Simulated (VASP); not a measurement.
Runs of VASP 6.6.1 on TlI. Symmetry: Pm-3m, No. 221, cubic system. The conventional cell has a = 4.196 Å, b = 4.196 Å, c = 4.196 Å, α = 90.00°, β = 90.00°, γ = 90.00°. Around Tl (site symmetry m-3m) lie 8 I at 3.63 Å. Around I (site symmetry m-3m) lie 8 Tl at 3.63 Å. 

| task | cell | cutoff (eV) | smearing | gap on the mesh (eV) | pressure (GPa) | relaxed volume (Å³/atom) |
| --- | --- | --- | --- | --- | --- | --- |
| single point | Pm-3m, 36.94 Å³/atom | 520 | gaussian 0.02 eV | 1.61 | (a) | - |
| relaxation of cell and atoms | relaxed from: cell and atoms relaxed tightly for response | 600 | gaussian 0.01 eV | 1.60 | 0.0 | 36.84 |
| single point | cell and atoms relaxed tightly for response | 520 | gaussian 0.01 eV | 1.61 | 0.0 | - |
| relaxation of cell and atoms | relaxed | 600 | gaussian 0.02 eV | 1.61 | 0.0 | 36.91 |

Alike in all rows: level PBE+D3(BJ); potentials or basis VASP PAW PBE potentials, release 64 (Tl_d, I); no spin polarisation; k mesh 6 × 6 × 6.

Q: Fill in the values left out.

A: (a) -0.1.

Caveats: spin-orbit coupling is left out, which as a rule narrows the gap of such compounds by several tenths of an eV.

A k mesh can miss the band edges, and the runs leave out spin-orbit coupling on I, Tl.

Wall-clock times with 2 atoms in the input: PBE+D3(BJ) single point (2 runs), 14 s each; PBE+D3(BJ) cell relaxation (2 runs), 27 to 39 s each. They ran on one MPI rank of Intel Xeon Platinum 8259CL (Skylake/Cascade Lake). Launch command: `mpirun -np 1 vasp_std > vasp.out`. This isn't a like-for-like benchmark. The hosts were shared with other jobs, which can slow a run.
